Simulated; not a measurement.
# Structures of SrHfO3: which is lowest?

Plane-wave DFT with scalar-relativistic PAW potentials, cutoff 420 eV, Γ-centred meshes chosen by cell and gap, Gaussian smearing with energies taken to zero width. Every cell was relaxed (cell and atoms) in a run of its own, within the symmetry of its start. Functional: PBE.

Relaxed structures (starts from databases or built by putting these elements on another compound's sites):
A. Pm-3m, 5 atoms in the computed cell, a = 4.150 Å; sites (symmetry × multiplicity) Sr m-3m × 1, Hf m-3m × 1, O 4/mm.m × 3; start: database
B. I4/mcm, 10 atoms in the computed cell, a = 5.788 Å, c = 8.350 Å; sites (symmetry × multiplicity) Sr -42m × 4, Hf 4/m.. × 4, O 422 × 4 + m.2m × 8; start: database

Q: Rank them by energy. Could pressure change the order?

A:
| structure | group | E − E(lowest) (meV/atom) | V (Å³/atom) | gap on mesh (eV) |
| --- | --- | --- | --- | --- |
| B | I4/mcm | 0.0 | 13.99 | 4.12 |
| A | Pm-3m | 32 | 14.30 | 3.77 |

B is lowest, 32 meV/atom under A. The lowest is also the densest of these, so pressure wouldn't bring one of the others in at first order. Other structures may lie lower than all of these, and vibrations aren't counted.

Spin-orbit coupling is left out, which matters for the bands of heavy elements.

Cost: of two timed runs behind this (PBE cell relaxation; inputs of 5 to 10 atoms), the shorter took 21 s of wall time and the longer 89 s, on 1 to 2 threads of Arm Neoverse V1 or Intel Xeon Platinum 8488C (Sapphire Rapids). The hosts were shared with other jobs. The program was a development build.
